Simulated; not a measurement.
**Where the states of RbBH$_{4}$ lie**

```
Rb B H
1.0
     2.56715   -2.68395    0.00000
     2.56715    2.68395    0.00000
     0.00000    0.00000    3.90980
Rb B H
1 1 4
Cartesian
  0.0000 0.0000 0.0000
  2.5671 0.0000 1.9549
  3.1884 -0.6441 2.6313
  1.9459 0.6441 2.6313
  1.9459 -0.6441 1.2785
  3.1884 0.6441 1.2785
```

The conventional cell has a = 5.134 Å, b = 5.368 Å, c = 3.910 Å, α = 90.00°, β = 90.00°, γ = 90.00°. Rb (atom 1) has 8 H at 2.42 to 2.49 Å as nearest neighbours. B (atom 2) is surrounded by 4 H at 1.12 Å. Around H (atom 3) lie 1 B at 1.12 Å.

The geometry is COD entry 4315654, unchecked; take it as a test cell.

All numbers below come from DFT, PBE, all-electron LAPW, scalar-relativistic.

Settings: a Γ-centred 6×6×6 k mesh, Fermi–Dirac smearing of 0.03 eV, basis error target 0.5 meV/atom, no spin polarisation.

States per eV and cell, averaged over 0.6 eV, from -9.9 to 5.5 eV, with energies (bin centres) from the valence-band top; empty bins are left out. The partial columns, the largest 5 alone, are projections on Löwdin-orthogonalised atomic shells (those that the program's projection atoms carry: the occupied ones and, for some elements, an empty d or f shell; other empty shells have no column), summed over atoms of an element. Weights on diffuse s and p shells depend on that basis and aren't pure angular character.

| E (eV) | total | Rb 4p | H 1s | B 2p | B 2s | Rb 5s |
| --- | --- | --- | --- | --- | --- | --- |
| -9.7 | 0.98 | 0.67 | 0.20 | 0.02 | 0.07 | 0.01 |
| -9.1 | 3.70 | 2.99 | 0.42 | 0.11 | 0.11 | 0.05 |
| -8.5 | 5.16 | 4.96 | 0.10 | 0.08 | 0.01 | 0.01 |
| -7.9 | 0.17 | 0.17 | 0.00 | 0.00 | 0.00 | 0.00 |
| -7.3 | 0.06 | 0.01 | 0.02 | 0.00 | 0.01 | 0.01 |
| -6.7 | 1.01 | 0.22 | 0.43 | 0.01 | 0.31 | 0.02 |
| -6.1 | 2.26 | 0.49 | 0.99 | 0.01 | 0.74 | 0.01 |
| -3.1 | 0.04 | 0.00 | 0.02 | 0.02 | 0.00 | 0.00 |
| -2.5 | 1.99 | 0.12 | 0.93 | 0.87 | 0.01 | 0.02 |
| -1.9 | 2.52 | 0.15 | 1.18 | 1.13 | 0.01 | 0.01 |
| -1.3 | 1.99 | 0.08 | 0.90 | 0.97 | 0.01 | 0.00 |
| -0.7 | 2.52 | 0.06 | 1.13 | 1.29 | 0.01 | 0.00 |
| -0.1 | 0.93 | 0.02 | 0.43 | 0.48 | 0.00 | 0.00 |
| 5.3 | 0.00 | 0.00 | 0.00 | 0.00 | 0.00 | 0.00 |

Time and hardware: the run behind this (6 atoms in its input) took 48 s of wall time on 2 threads (processor not recorded). The program was a development build.
